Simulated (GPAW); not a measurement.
Set up this calculation in GPAW 26.7.0, as an ASE script.

- Task: single point
- Functional: PBEsol
- Potentials or basis: PAW data sets generated in the run's folder for this functional
- Cutoff: 600 eV
- Basis: pw
- k mesh: 6 × 6 × 6
- Occupations: fermi-dirac, width 0.05 eV
- Spin: collinear spin, ferromagnetic start
- Starting moments: [0.0, 4.0, 0.0, 0.0, 0.0] μB
- Maxiter: 120
- Convergence: default

Crystal: FePbO3.

```xyz
5
Lattice="3.9475 0.0000 0.0000 0.0000 3.9475 0.0000 0.0000 0.0000 3.9475" Properties=species:S:1:pos:R:3 pbc="T T T"
Pb    0.0000    0.0000    0.0000
Fe    1.9738    1.9738    1.9738
O     0.0000    1.9738    1.9738
O     1.9738    0.0000    1.9738
O     1.9738    1.9738    0.0000
```

Measurements of this composition are mostly on another form, of space group No. 63.

These files were run (other wordings do the same):

run.py

```python
from ase import Atoms
from ase.dft.bandgap import bandgap
from ase.io import write
from ase.units import GPa
from gpaw import GPAW, PW, setup_paths

setup_paths.insert(0, '.')

atoms = Atoms(['Pb', 'Fe', 'O', 'O', 'O'],
              cell=[[3.947544, 0.0, 0.0],
                    [0.0, 3.947544, 0.0],
                    [0.0, 0.0, 3.947544]],
              scaled_positions=[[0.0, 0.0, 0.0],
                                [0.5, 0.5, 0.5],
                                [0.0, 0.5, 0.5],
                                [0.5, 0.0, 0.5],
                                [0.5, 0.5, 0.0]],
              pbc=True)
atoms.set_initial_magnetic_moments([0.0, 4.0, 0.0, 0.0, 0.0])

calc = GPAW(mode=PW(600),
            xc='PBEsol',
            kpts={'size': (6, 6, 6), 'gamma': True},
            occupations={'name': 'fermi-dirac', 'width': 0.05},
            nbands=36,
            maxiter=120,
            txt='gpaw.txt')
atoms.calc = calc
energy = atoms.get_potential_energy()
forces = atoms.get_forces()
stress = atoms.get_stress()
calc.write('gs.gpw')
write('result.traj', atoms)
print(f'Energy: {energy:.6f} eV')
print('Forces (eV/A):')
print(forces.round(4))
print('Stress (GPa):', (stress / GPa).round(3))
print('Moments:', calc.get_magnetic_moments().round(3))
print('Fermi level:', round(calc.get_fermi_level(), 4), 'eV')
print(f'Gap: {bandgap(calc)[0]:.4f} eV, direct: {bandgap(calc, direct=True)[0]:.4f} eV')
```

Potentials or basis: PAW data sets generated in the run's folder for this functional, pw.

The run is started by

```console
$ gpaw-setup -f PBEsol Fe O Pb
$ OMP_NUM_THREADS=1 python run.py
```

It gave:

```json
{
 "Pressure": "-16.0 GPa",
 "Band gap on the k mesh": "none (metal or under the smearing width)",
 "Net moment": "3.84 μB per cell",
 "Site moments": "Pb +0.03; Fe +3.07; O +0.14 μB"
}
```

Caveat: the cutoff is short for stress and forces, so pressures can be off by a GPa or more; so large a pressure means that the cell lies far from this level's equilibrium, or that cutoff or potentials fall short; a cell with one magnetic atom can't hold antiferromagnetic order, which such compounds often take; semilocal functionals often make such compounds metallic where correlation or magnetic order opens a gap, which also shifts bond lengths.

It took 79 s on 1 thread of Arm Neoverse V1, with other jobs on the host, peak memory 0.22 GiB.
